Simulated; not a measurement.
Space group Pmmn:1 (No. 59). a = 4.888 Å, b = 6.042 Å, c = 5.261 Å, α = 90.00°, β = 90.00°, γ = 90.00°
```tsv
atom	site	symmetry	x	y	z
Ag	4e	m..	0.0000	0.7490	0.3371
Ag	2b	mm2	0.5000	0.0000	0.1741
Sn	2a	mm2	0.0000	0.0000	0.8329
```

Equation of state of this Ag₃Sn structure (not necessarily the ground state), with shape and atoms relaxed at each volume where symmetry leaves them free. It has no gap at any of these volumes. Theory: DFT PBE, scalar-relativistic, plane waves, PAW.

Settings: cutoff 420 eV, Γ-centred mesh 8×6×8 on the computed 8-atom cell, Gaussian smearing of 0.10 eV; no spin polarisation.

| V (Å³/atom) | E − E(largest V) (meV/atom) | P (GPa) |
| --- | --- | --- |
| 17.091 | 51.86 | 14.38 |
| 17.674 | 8.50 | 9.63 |
| 18.257 | -19.17 | 5.74 |
| 18.839 | -34.04 | 2.57 |
| 19.422 | -38.52 | -0.01 |
| 20.005 | -34.46 | -2.14 |
| 20.587 | -23.38 | -3.88 |
| 21.364 | 0.00 | -5.67 |

Problem. Fit a third-order Birch–Murnaghan equation to E(V).

Solution. V0 = 19.41 Å³/atom, B0 = 78 GPa, B0' = 5.8.

Cost: 8 of the runs behind this (inputs of 8 atoms) took 36 s to 11 min of wall time each (median 42 s), on 2 threads of AMD EPYC 9R45 (Zen 5) or Intel Xeon at 2.5 GHz (Skylake/Cascade Lake). The hosts were shared with other jobs. The program was a development build.
